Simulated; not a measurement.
input.yaml

```yaml
crystal:
  lattice:
    - [3.2119791572, 0.0, 0.0]
    - [0.0, 4.7700658454, 0.0]
    - [0.0, 0.0, 26.0012228805]
  atoms:
    - { symbol: O, position: [0.5, 0.1936529226, 0.3269077012] }
    - { symbol: Sn, position: [0.0, 0.0, 0.3624490355] }
    - { symbol: O, position: [0.5, 0.8063470774, 0.3979903698] }
    - { symbol: O, position: [0.0, 0.3063470774, 0.4186083442] }
    - { symbol: Sn, position: [0.5, 0.5, 0.4541496785] }
    - { symbol: O, position: [0.0, 0.6936529226, 0.4896910128] }
    - { symbol: O, position: [0.5, 0.1936529226, 0.5103089872] }
    - { symbol: Sn, position: [0.0, 0.0, 0.5458503215] }
    - { symbol: O, position: [0.5, 0.8063470774, 0.5813916558] }
    - { symbol: O, position: [0.0, 0.3063470774, 0.6020096302] }
    - { symbol: Sn, position: [0.5, 0.5, 0.6375509645] }
    - { symbol: O, position: [0.0, 0.6936529226, 0.6730922988] }
basis:
  ecutwfc: 420
kpoints:
  mp_grid: { grid: [8, 6, 1] }
hamiltonian:
  xc: pbesol
scf:
  occupations: { method: gaussian, width: 0.05 }
output:
  forces: true
  eigenvalues: true
  write_density: true
  write_potential: true
  elf: true
  volumetric_format: npy
relax:
  adjacent_minimum: "off"
  f_tol: 0.03
  max_steps: 70
  constraints: [{ sites: [0, 1, 2, 3, 4, 5] }]
efield:
  axis: 3
  dipole_correction: true
  ramp_width: 0.04
```

Run as
```bash
dft run input.yaml --threads 2 --pin off --max-ram 5120MiB --backend cpu --events-out ev --progress --plain --runs-dir out
```

Theory: DFT PBEsol, scalar-relativistic, plane waves, PAW.

Part of what the program printed, abridged:

```
Pseudopotentials: kind: paw
Pseudopotential: O, paw, valence charge 6, recommended cutoff 420 eV (normal)
Pseudopotential: Sn, paw, valence charge 14, recommended cutoff 420 eV (normal)
Functional definition: PBEsol
Crystal: 12 atoms, lattice volume = 398.374 Å³
Basis set: ecut = 420 eV, 7787 PW (Γ), exchange–correlation on 48×64×360 points (8 copies of the dense FFT grid, shifted against one another)
Bands: 64, of which v1, the nominal top of the filled ones, is band 52 counted from 1 (51 counted from 0)
Symmetry: 2 space group operations
k-points: 20 of 48 (time reversal used)
Initial density: superposition of atomic densities (neutral atoms: chi_scale 0, normalization atom), corrected by the library's trained network
Initial wavefunctions: pseudopotential atomic-orbital guess
Functional: x = pbesol(κ = 0.804, μ = 0.12345679), c = pbesol(β = 0.046)
SCF iter   1: F=—  HF=-28283.211848 eV  |F-HF|=—  |Δ(HF+E_count)|=         —  Δρ=9.46e-3  dr2=2.97e-1  ethr=1.77e-3  p=0.000 e·Å  D=1.28e-13 V/Å  ΔV_dip= 0.00 eV  dr2_dipole=2.75e-8  V_vac-E_F(+/−)=6.85/6.85 eV  ⟨swp⟩=8.1  Hψ=5890  notcnv=0  defer=16
efield: sawtooth ramp at fractional position 0.9800 (placed from the atoms, in the widest stretch of the axis that holds none; the zero of the levels goes with the place), width 0.0400; the density the first Hamiltonian is built on has a dipole p = 0.000 e·Å; the dipole correction subtracts the counter field D = 1.28e-13 V/Å, which shifts the + side's vacuum level by  0.00 eV against the − side's; the planar-averaged density in the ramp window peaks in size at 5.2e-6 e/Å³
SCF iter   2: F=—  HF=-28283.147723 eV  |F-HF|=—  |Δ(HF+E_count)|=   6.41e-2  Δρ=3.72e-3  dr2=4.31e-2  ethr=2.85e-4  p=0.000 e·Å  D=3.89e-5 V/Å  ΔV_dip= 0.00 eV  dr2_dipole=3.12e-8  V_vac-E_F(+/−)=7.03/7.03 eV  ⟨swp⟩=3.0  Hψ=2153  notcnv=0  defer=160
SCF iter   3: F=—  HF=-28283.137866 eV  |F-HF|=—  |Δ(HF+E_count)|=   9.86e-3  Δρ=1.15e-3  dr2=5.34e-3  ethr=4.14e-5  p=0.000 e·Å  D=9.66e-6 V/Å  ΔV_dip= 0.00 eV  dr2_dipole=2.88e-9  V_vac-E_F(+/−)=6.96/6.96 eV  ⟨swp⟩=2.0  Hψ=1724  notcnv=0  defer=160
SCF iter   4: F=—  HF=-28283.137369 eV  |F-HF|=—  |Δ(HF+E_count)|=   4.97e-4  Δρ=5.47e-4  dr2=1.10e-3  ethr=5.13e-6  p= 0.000 e·Å  D=-2.15e-6 V/Å  ΔV_dip=0.00 eV  dr2_dipole=1.86e-10  V_vac-E_F(+/−)=6.96/6.96 eV  ⟨swp⟩=2.4  Hψ=1903  notcnv=0  defer=160
SCF iter   5: F=—  HF=-28283.137385 eV  |F-HF|=—  |Δ(HF+E_count)|=   1.59e-5  Δρ=1.96e-4  dr2=1.15e-4  ethr=1.06e-6  p= 0.000 e·Å  D=-7.44e-7 V/Å  ΔV_dip=0.00 eV  dr2_dipole=1.31e-11  V_vac-E_F(+/−)=6.95/6.95 eV  ⟨swp⟩=2.9  Hψ=2061  notcnv=0  defer=160
SCF iter   6: F=—  HF=-28283.137447 eV  |F-HF|=—  |Δ(HF+E_count)|=   6.13e-5  Δρ=1.13e-4  dr2=4.32e-5  ethr=1.11e-7  p= 0.000 e·Å  D=-1.83e-7 V/Å  ΔV_dip=0.00 eV  dr2_dipole=5.16e-12  V_vac-E_F(+/−)=6.95/6.95 eV  ⟨swp⟩=2.0  Hψ=1650  notcnv=0  defer=160
SCF iter   7: F=-28283.137446 eV  HF=-28283.137446 eV  |F-HF|=2.48e-7  |Δ(HF+E_count)|=   6.12e-7  Δρ=1.72e-5  dr2=1.11e-6  ethr=2.16e-8  p=0.000 e·Å  D=4.11e-7 V/Å  ΔV_dip= 0.00 eV  dr2_dipole=2.59e-12  V_vac-E_F(+/−)=6.95/6.95 eV  ⟨swp⟩=27.2  Hψ=15678  notcnv=0
SCF 1 converged in 7 iterations: F = -28283.137446 eV  dr2 = 1.11e-6
relax step   1: F+E_penalty+E_count = -28283.13744572 eV  Δ(F+E_penalty+E_count) = +0.000e0 eV  max|allowed force component| = 2.299e0 eV/Å  Δτ_max = 0.0000 Å  (7 SCF iters, dr2 threshold 2.25e-5 eV, accepted)
Initial density: handed on by an earlier stage of this run
Initial wavefunctions: those handed on with the density
SCF iter   1: F=—  HF=-28283.441047 eV  |F-HF|=—  |Δ(HF+E_count)|=         —  Δρ=8.81e-3  dr2=2.20e-1  ethr=2.10e-4  p=0.000 e·Å  D=6.84e-7 V/Å  ΔV_dip= 0.00 eV  dr2_dipole=6.99e-3  V_vac-E_F(+/−)=6.95/6.95 eV  ⟨swp⟩=1.5  Hψ=4477  notcnv=0  defer=129
efield: sawtooth ramp at fractional position 0.9800 (handed on by an earlier solve), width 0.0400; the density the first Hamiltonian is built on has a dipole p = 0.000 e·Å; the dipole correction subtracts the counter field D = 6.84e-7 V/Å, which shifts the + side's vacuum level by  0.00 eV against the − side's; the planar-averaged density in the ramp window peaks in size at 5.0e-6 e/Å³
SCF iter   2: F=—  HF=-28283.383890 eV  |F-HF|=—  |Δ(HF+E_count)|=   5.72e-2  Δρ=4.62e-3  dr2=5.22e-2  ethr=2.10e-4  p=-0.048 e·Å  D=-2.19e-2 V/Å  ΔV_dip=0.57 eV  dr2_dipole=9.37e-4  V_vac-E_F(+/−)=7.36/6.79 eV  ⟨swp⟩=2.3  Hψ=1731  notcnv=0  defer=129
SCF iter   3: F=—  HF=-28283.376829 eV  |F-HF|=—  |Δ(HF+E_count)|=   7.06e-3  Δρ=3.01e-3  dr2=3.39e-2  ethr=5.02e-5  p=-0.029 e·Å  D=-1.31e-2 V/Å  ΔV_dip=0.34 eV  dr2_dipole=1.62e-3  V_vac-E_F(+/−)=7.27/6.93 eV  ⟨swp⟩=2.1  Hψ=2091  notcnv=0  defer=144
SCF iter   4: F=—  HF=-28283.370890 eV  |F-HF|=—  |Δ(HF+E_count)|=   5.94e-3  Δρ=7.54e-4  dr2=1.97e-3  ethr=3.26e-5  p=-0.042 e·Å  D=-1.91e-2 V/Å  ΔV_dip=0.50 eV  dr2_dipole=2.74e-5  V_vac-E_F(+/−)=7.39/6.89 eV  ⟨swp⟩=2.0  Hψ=1708  notcnv=0  defer=144
SCF iter   5: F=—  HF=-28283.370659 eV  |F-HF|=—  |Δ(HF+E_count)|=   2.31e-4  Δρ=2.74e-4  dr2=2.11e-4  ethr=1.90e-6  p=-0.041 e·Å  D=-1.85e-2 V/Å  ΔV_dip=0.48 eV  dr2_dipole=4.20e-7  V_vac-E_F(+/−)=7.38/6.90 eV  ⟨swp⟩=2.0  Hψ=1924  notcnv=0  defer=144
SCF iter   6: F=-28283.370672 eV  HF=-28283.370666 eV  |F-HF|=6.18e-6  |Δ(HF+E_count)|=   7.66e-6  Δρ=8.04e-5  dr2=1.63e-5  ethr=9.62e-8  p=-0.041 e·Å  D=-1.86e-2 V/Å  ΔV_dip=0.48 eV  dr2_dipole=5.43e-7  V_vac-E_F(+/−)=7.38/6.90 eV  ⟨swp⟩=27.8  Hψ=16010  notcnv=0
SCF 2 converged in 6 iterations: F = -28283.370672 eV  dr2 = 1.63e-5
relax step   2: F+E_penalty+E_count = -28283.37067242 eV  Δ(F+E_penalty+E_count) = -2.332e-1 eV  max|allowed force component| = 7.360e-1 eV/Å  Δτ_max = 0.1949 Å  (6 SCF iters, dr2 threshold 1.00e-4 eV, accepted)
SCF iter   1: F=—  HF=-28283.429590 eV  |F-HF|=—  |Δ(HF+E_count)|=         —  Δρ=5.74e-3  dr2=6.04e-2  ethr=8.17e-4  p=-0.041 e·Å  D=-1.86e-2 V/Å  ΔV_dip=0.48 eV  dr2_dipole=1.31e-6  V_vac-E_F(+/−)=7.40/6.92 eV  ⟨swp⟩=4.0  Hψ=2664  notcnv=0  defer=144
efield: sawtooth ramp at fractional position 0.9800 (handed on by an earlier solve), width 0.0400; the density the first Hamiltonian is built on has a dipole p = -0.041 e·Å; the dipole correction subtracts the counter field D = -1.86e-2 V/Å, which shifts the + side's vacuum level by +0.48 eV against the − side's; the planar-averaged density in the ramp window peaks in size at 4.4e-6 e/Å³
SCF iter   2: F=—  HF=-28283.414065 eV  |F-HF|=—  |Δ(HF+E_count)|=   1.55e-2  Δρ=2.79e-3  dr2=1.40e-2  ethr=5.81e-5  p=-0.041 e·Å  D=-1.85e-2 V/Å  ΔV_dip=0.48 eV  dr2_dipole=2.17e-4  V_vac-E_F(+/−)=7.39/6.91 eV  ⟨swp⟩=2.0  Hψ=1984  notcnv=0  defer=148
SCF iter   3: F=—  HF=-28283.413440 eV  |F-HF|=—  |Δ(HF+E_count)|=   6.25e-4  Δρ=1.80e-3  dr2=1.45e-2  ethr=1.35e-5  p=-0.023 e·Å  D=-1.04e-2 V/Å  ΔV_dip=0.27 eV  dr2_dipole=8.49e-4  V_vac-E_F(+/−)=7.21/6.94 eV  ⟨swp⟩=2.0  Hψ=1758  notcnv=0  defer=148
   ...
efield: sawtooth ramp at fractional position 0.9800 (handed on by an earlier solve), width 0.0400; the density the first Hamiltonian is built on has a dipole p = -0.031 e·Å; the dipole correction subtracts the counter field D = -1.42e-2 V/Å, which shifts the + side's vacuum level by +0.37 eV against the − side's; the planar-averaged density in the ramp window peaks in size at 4.2e-6 e/Å³
SCF iter   2: F=—  HF=-28283.414506 eV  |F-HF|=—  |Δ(HF+E_count)|=   1.30e-3  Δρ=7.02e-4  dr2=1.06e-3  ethr=4.64e-6  p=-0.027 e·Å  D=-1.25e-2 V/Å  ΔV_dip=0.32 eV  dr2_dipole=1.48e-5  V_vac-E_F(+/−)=7.25/6.93 eV  ⟨swp⟩=2.0  Hψ=1815  notcnv=0  defer=151
SCF iter   3: F=—  HF=-28283.414434 eV  |F-HF|=—  |Δ(HF+E_count)|=   7.15e-5  Δρ=5.35e-4  dr2=1.25e-3  ethr=1.02e-6  p=-0.031 e·Å  D=-1.43e-2 V/Å  ΔV_dip=0.37 eV  dr2_dipole=5.39e-5  V_vac-E_F(+/−)=7.29/6.92 eV  ⟨swp⟩=2.2  Hψ=1675  notcnv=0  defer=151
SCF iter   4: F=—  HF=-28283.414217 eV  |F-HF|=—  |Δ(HF+E_count)|=   2.17e-4  Δρ=1.03e-4  dr2=2.63e-5  ethr=1.02e-6  p=-0.029 e·Å  D=-1.32e-2 V/Å  ΔV_dip=0.34 eV  dr2_dipole=6.93e-7  V_vac-E_F(+/−)=7.27/6.93 eV  ⟨swp⟩=2.0  Hψ=1630  notcnv=0  defer=151
SCF iter   5: F=-28283.414214 eV  HF=-28283.414215 eV  |F-HF|=1.20e-6  |Δ(HF+E_count)|=   1.90e-6  Δρ=3.23e-5  dr2=2.63e-6  ethr=5.81e-9  p=-0.029 e·Å  D=-1.34e-2 V/Å  ΔV_dip=0.35 eV  dr2_dipole=1.29e-8  V_vac-E_F(+/−)=7.27/6.93 eV  ⟨swp⟩=24.9  Hψ=15425  notcnv=0
SCF 4 converged in 5 iterations: F = -28283.414214 eV  dr2 = 2.63e-6
relax step   4: F+E_penalty+E_count = -28283.41421399 eV  Δ(F+E_penalty+E_count) = -3.453e-3 eV  max|allowed force component| = 9.473e-2 eV/Å  Δτ_max = 0.0265 Å  (5 SCF iters, dr2 threshold 6.04e-6 eV, accepted)
SCF iter   1: F=—  HF=-28283.415580 eV  |F-HF|=—  |Δ(HF+E_count)|=         —  Δρ=1.01e-3  dr2=2.68e-3  ethr=2.33e-5  p=-0.029 e·Å  D=-1.34e-2 V/Å  ΔV_dip=0.35 eV  dr2_dipole=1.07e-4  V_vac-E_F(+/−)=7.27/6.93 eV  ⟨swp⟩=2.9  Hψ=2366  notcnv=0  defer=145
efield: sawtooth ramp at fractional position 0.9800 (handed on by an earlier solve), width 0.0400; the density the first Hamiltonian is built on has a dipole p = -0.029 e·Å; the dipole correction subtracts the counter field D = -1.34e-2 V/Å, which shifts the + side's vacuum level by +0.35 eV against the − side's; the planar-averaged density in the ramp window peaks in size at 4.2e-6 e/Å³
SCF iter   2: F=—  HF=-28283.415055 eV  |F-HF|=—  |Δ(HF+E_count)|=   5.24e-4  Δρ=6.22e-4  dr2=1.02e-3  ethr=2.58e-6  p=-0.035 e·Å  D=-1.60e-2 V/Å  ΔV_dip=0.42 eV  dr2_dipole=3.41e-5  V_vac-E_F(+/−)=7.33/6.92 eV  ⟨swp⟩=2.0  Hψ=1875  notcnv=0  defer=142
SCF iter   3: F=—  HF=-28283.414955 eV  |F-HF|=—  |Δ(HF+E_count)|=   1.01e-4  Δρ=3.99e-4  dr2=5.64e-4  ethr=9.83e-7  p=-0.032 e·Å  D=-1.45e-2 V/Å  ΔV_dip=0.38 eV  dr2_dipole=2.41e-5  V_vac-E_F(+/−)=7.30/6.92 eV  ⟨swp⟩=2.2  Hψ=1660  notcnv=0  defer=142
SCF iter   4: F=—  HF=-28283.414897 eV  |F-HF|=—  |Δ(HF+E_count)|=   5.77e-5  Δρ=6.95e-5  dr2=1.14e-5  ethr=5.42e-7  p=-0.033 e·Å  D=-1.52e-2 V/Å  ΔV_dip=0.40 eV  dr2_dipole=7.46e-8  V_vac-E_F(+/−)=7.32/6.92 eV  ⟨swp⟩=2.0  Hψ=1614  notcnv=0  defer=142
SCF iter   5: F=—  HF=-28283.414897 eV  |F-HF|=—  |Δ(HF+E_count)|=   1.65e-7  Δρ=2.75e-5  dr2=2.55e-6  ethr=1.10e-8  p=-0.033 e·Å  D=-1.52e-2 V/Å  ΔV_dip=0.39 eV  dr2_dipole=1.53e-10  V_vac-E_F(+/−)=7.32/6.92 eV  ⟨swp⟩=2.0  Hψ=1994  notcnv=0  defer=142
SCF iter   6: F=-28283.414897 eV  HF=-28283.414897 eV  |F-HF|=9.32e-8  |Δ(HF+E_count)|=   2.38e-7  Δρ=9.96e-6  dr2=3.08e-7  ethr=9.40e-10  p=-0.033 e·Å  D=-1.52e-2 V/Å  ΔV_dip=0.39 eV  dr2_dipole=4.17e-9  V_vac-E_F(+/−)=7.32/6.92 eV  ⟨swp⟩=22.9  Hψ=13027  notcnv=0
SCF 5 converged in 6 iterations: F = -28283.414897 eV  dr2 = 3.08e-7
relax step   5: F+E_penalty+E_count = -28283.41489664 eV  Δ(F+E_penalty+E_count) = -6.827e-4 eV  max|allowed force component| = 4.122e-2 eV/Å  Δτ_max = 0.0180 Å  (6 SCF iters, dr2 threshold 9.77e-7 eV, accepted)
SCF iter   1: F=—  HF=-28283.415056 eV  |F-HF|=—  |Δ(HF+E_count)|=         —  Δρ=2.91e-4  dr2=1.99e-4  ethr=2.14e-6  p=-0.033 e·Å  D=-1.52e-2 V/Å  ΔV_dip=0.39 eV  dr2_dipole=4.68e-6  V_vac-E_F(+/−)=7.32/6.92 eV  ⟨swp⟩=2.0  Hψ=2308  notcnv=0  defer=96
efield: sawtooth ramp at fractional position 0.9800 (handed on by an earlier solve), width 0.0400; the density the first Hamiltonian is built on has a dipole p = -0.033 e·Å; the dipole correction subtracts the counter field D = -1.52e-2 V/Å, which shifts the + side's vacuum level by +0.39 eV against the − side's; the planar-averaged density in the ramp window peaks in size at 4.1e-6 e/Å³
SCF iter   2: F=—  HF=-28283.415014 eV  |F-HF|=—  |Δ(HF+E_count)|=   4.20e-5  Δρ=1.72e-4  dr2=7.97e-5  ethr=1.91e-7  p=-0.032 e·Å  D=-1.46e-2 V/Å  ΔV_dip=0.38 eV  dr2_dipole=2.24e-6  V_vac-E_F(+/−)=7.30/6.92 eV  ⟨swp⟩=2.0  Hψ=1978  notcnv=0  defer=96
SCF iter   3: F=—  HF=-28283.415060 eV  |F-HF|=—  |Δ(HF+E_count)|=   4.58e-5  Δρ=1.12e-4  dr2=4.90e-5  ethr=7.66e-8  p=-0.033 e·Å  D=-1.50e-2 V/Å  ΔV_dip=0.39 eV  dr2_dipole=2.93e-6  V_vac-E_F(+/−)=7.31/6.92 eV  ⟨swp⟩=2.2  Hψ=1658  notcnv=0  defer=96
SCF iter   4: F=—  HF=-28283.415050 eV  |F-HF|=—  |Δ(HF+E_count)|=   9.36e-6  Δρ=1.92e-5  dr2=1.01e-6  ethr=4.71e-8  p=-0.032 e·Å  D=-1.47e-2 V/Å  ΔV_dip=0.38 eV  dr2_dipole=9.93e-10  V_vac-E_F(+/−)=7.30/6.92 eV  ⟨swp⟩=2.0  Hψ=1623  notcnv=0  defer=96
SCF iter   5: F=—  HF=-28283.415050 eV  |F-HF|=—  |Δ(HF+E_count)|=   7.43e-8  Δρ=7.41e-6  dr2=1.47e-7  ethr=9.73e-10  p=-0.032 e·Å  D=-1.47e-2 V/Å  ΔV_dip=0.38 eV  dr2_dipole=6.43e-11  V_vac-E_F(+/−)=7.30/6.92 eV  ⟨swp⟩=2.2  Hψ=1690  notcnv=0  defer=96
SCF iter   6: F=-28283.415050 eV  HF=-28283.415050 eV  |F-HF|=1.19e-8  |Δ(HF+E_count)|=   1.34e-8  Δρ=2.96e-6  dr2=2.75e-8  ethr=9.62e-11  p=-0.032 e·Å  D=-1.47e-2 V/Å  ΔV_dip=0.38 eV  dr2_dipole=8.53e-10  V_vac-E_F(+/−)=7.30/6.92 eV  ⟨swp⟩=18.6  Hψ=11451  notcnv=0
SCF 6 converged in 6 iterations: F = -28283.415050 eV  dr2 = 2.75e-8
relax step   6: F+E_penalty+E_count = -28283.41505015 eV  Δ(F+E_penalty+E_count) = -1.535e-4 eV  max|allowed force component| = 8.204e-3 eV/Å  Δτ_max = 0.0054 Å  (6 SCF iters, accepted)
WARN: The output density's exchange-correlation potential varies sharply where the density is thin. Do not read a vacuum level from v_tot or v_xc, or from such a field of the output density. On a cell that repeats whose density bears no net charge and no dipole along the vacuum's axis use v_es (v_loc + v_h of the components); under efield.dipole_correction with no amplitude use v_es + v_field, which holds any external_charges[].barrier, or the levels of the report's work_function block, which leave it out; under a non-zero efield.amplitude the vacuum is tilted and has no level; on a cell that repeats and bears such a dipole with no correction it is tilted too, and efield.dipole_correction wi ...
SCF converged after 6 iterations
Free energy (F): -28283.415050 eV
Harris-Foulkes:  -28283.415050 eV  (|F-HF|=1.19e-8)
Internal energy: -28283.415050 eV  (E = F + TS)
E sigma→0 (E₀):  -28283.415050 eV
Fermi energy:    -0.886059 eV
Dipole field:    D = -0.014706 V/Å  (p = -0.032376 e·Å, saw-weighted, corrected)
Work function:   Φ+ = 7.3051 eV   Φ− = 6.9227 eV
Levels:          The Fermi level and band energies are counted from a zero that moves with the ramp; work functions are not
--- Per-component energies (eV) ---
  E_band       = -1357.821281
  E_kinetic    = 2148.944022
  E_local      = -115852.455811  (includes V_loc(G=0)·N_el)
  E_nonlocal   = 276.294057
  E_hartree    = 57478.092030
  E_xc         = -2085.360554
  E_vxc        = -1120.030632  (∫ρ·V_xc dr)
  E_paw        = -17519.505979  (= ΣΔE_a)
  E_vpaw       = -1766.795376  (= ΣTr[D̂ρ^β])
  E_aug_tail   = 0.019520  (compensation charges beyond the density's cutoff)
  E_efield     = 0.000238  (sawtooth field / dipole correction)
  E_vefield    = 0.028172  (∫n·V_field dr)
  E_ewald      = 47269.135763
  E_core_change = 1.421662  (= ΣΔE_core)
  E_smearing   =  0.000000  (= −TS)
--- Forces (eV/Å), atoms counted from 1 ---
  atom   1  O      0.00000000    -1.35321005     0.21685960
  atom   2  Sn     0.00000000     2.29603509    -0.41959175
  atom   3  O      0.00000000    -0.72765499    -0.04279112
  atom   4  O      0.00000000     0.05732943     0.17872039
  atom   5  Sn     0.00000000    -0.35690668     0.09156675
  atom   6  O      0.00000000     0.08717084    -0.02747811
  atom   7  O      0.00000000    -0.00120800     0.00750572
  atom   8  Sn     0.00000000    -0.00025019     0.00129417
  atom   9  O      0.00000000    -0.00447826    -0.00820357
  atom  10  O      0.00000000    -0.00213315     0.00280368
  atom  11  Sn     0.00000000     0.00135212     0.00583156
  atom  12  O      0.00000000     0.00392872    -0.00656576
--- Band table (eV; the first three rows and the last of 20) ---
  k-point 0: bands = ["-22.5048", "-22.2936", "-22.0292", "-21.8446", "-21.5757", "-21.5604", "-21.5516", "-21.5435", "-21.5422", "-21.5296", "-21.5245", "-21.4447", "-21.4352", "-21.4100", "-21.3778", "-21.3677", "-21.3421", "-21.3353", "-21.2934", "-21.2711", "-20.1793", "-19.6667", "-18.9598", "-18.2464", "-17.6138", "-17.3668", "-17.1927", "-16.9607", "-9.3175", "-8.2507", "-6.7825", "-5.3957", "-5.2919", "-4.9190", "-4.7303", "-4.4827", "-4.2383", "-4.0263", "-3.8036", "-3.7293", "-3.5827", "-2.8857", "-2.8131", "-2.7729", "-2.4520", "-2.3966", "-2.2835", "-2.2569", "-2.1731", "-2.1389", "-1.8459", "-1.6142", "-0.1951", "0.5626", "1.9509", "3.5212", "4.4742", "4.6714", "4.8500", "5.1844 ...
  k-point 1: bands = ["-22.4747", "-22.2925", "-22.0642", "-21.8901", "-21.5737", "-21.5607", "-21.5508", "-21.5426", "-21.5425", "-21.5298", "-21.5293", "-21.4466", "-21.4445", "-21.4081", "-21.3781", "-21.3655", "-21.3420", "-21.3375", "-21.2932", "-21.2710", "-20.0800", "-19.5396", "-18.8170", "-18.4218", "-17.7842", "-17.3676", "-17.1782", "-17.0304", "-9.1255", "-8.0651", "-6.6682", "-5.8718", "-5.2028", "-5.0405", "-4.6869", "-4.5076", "-4.1792", "-4.0585", "-3.8140", "-3.7038", "-3.5825", "-3.1921", "-2.8188", "-2.7908", "-2.5585", "-2.3785", "-2.2559", "-2.2293", "-2.1784", "-2.1689", "-1.8596", "-1.6473", "0.1785", "0.7655", "2.0557", "3.4579", "4.5606", "4.7431", "4.9638", "5.2054" ...
  k-point 2: bands = ["-22.3899", "-22.2831", "-22.1446", "-22.0059", "-21.5699", "-21.5615", "-21.5513", "-21.5432", "-21.5414", "-21.5333", "-21.5303", "-21.4600", "-21.4442", "-21.4038", "-21.3787", "-21.3605", "-21.3438", "-21.3416", "-21.2928", "-21.2708", "-19.7959", "-19.2032", "-18.8593", "-18.4285", "-18.1791", "-17.5294", "-17.1870", "-17.1063", "-8.5854", "-7.6107", "-6.7558", "-6.5079", "-5.2418", "-4.9544", "-4.6800", "-4.5865", "-4.2059", "-4.0844", "-3.9375", "-3.9012", "-3.6472", "-3.4243", "-2.8498", "-2.8133", "-2.6173", "-2.4682", "-2.2619", "-2.2539", "-2.1609", "-2.1222", "-1.8898", "-1.6852", "0.8224", "1.2080", "2.3288", "3.2078", "4.7454", "4.8692", "5.1387", "5.2993" ...
  k-point 19: bands = ["-22.4351", "-22.4263", "-22.3119", "-22.1153", "-21.7990", "-21.7579", "-21.6356", "-21.5746", "-21.5400", "-21.5253", "-21.4474", "-21.4064", "-21.4012", "-21.3810", "-21.3686", "-21.3342", "-21.3261", "-21.3068", "-21.2989", "-21.1440", "-18.7572", "-18.7144", "-18.4389", "-18.1543", "-17.0584", "-17.0043", "-16.2490", "-16.2355", "-9.2059", "-9.1922", "-8.5118", "-8.3644", "-6.5701", "-6.5595", "-5.9821", "-5.7161", "-5.5734", "-5.4502", "-4.6169", "-4.3878", "-3.4602", "-3.1795", "-2.8694", "-2.7940", "-2.6665", "-2.5602", "-2.5208", "-2.4827", "-1.9552", "-1.8783", "-1.6991", "-1.6306", "1.9616", "2.9693", "3.6595", "3.7114", "5.0673", "5.4920", "6.5807", "6.8267 ...
--- Relaxed structure (6 steps of the walk, 6 accepted, 0 SCFs on fresh bases) ---
  F+E_penalty+E_count = -28283.41505015 eV   max|allowed force component| = 8.204e-3 eV/Å
  atoms:
    - { symbol: O, position: [0.5, 0.19365292, 0.3269077012] }
    - { symbol: Sn, position: [0.0, 0.0, 0.3624490355] }
    - { symbol: O, position: [0.5, 0.80634707, 0.3979903698] }
    - { symbol: O, position: [0.0, 0.3063470774, 0.41860834] }
    - { symbol: Sn, position: [0.5, 0.49999999, 0.4541496785] }
    - { symbol: O, position: [0.0, 0.6936529226, 0.4896910128] }
    - { symbol: O, position: [0.5, 0.19471445, 0.51071489] }
    - { symbol: Sn, position: [0.0, -0.00011263, 0.54599784] }
    - { symbol: O, position: [0.5, 0.79606289, 0.58035160] }
    - { symbol: O, position: [0.0, 0.27876572, 0.60576962] }
    - { symbol: Sn, position: [0.5, 0.51261141, 0.63867559] }
    - { symbol: O, position: [0.0, 0.63728307, 0.67906971] }
```

The relaxation met its thresholds.

Time: 5.7 min on 2 threads of Intel(R) Xeon(R) Processor @ 2.50GHz (Skylake/Cascade Lake), on a shared host, peak memory 0.84 GiB.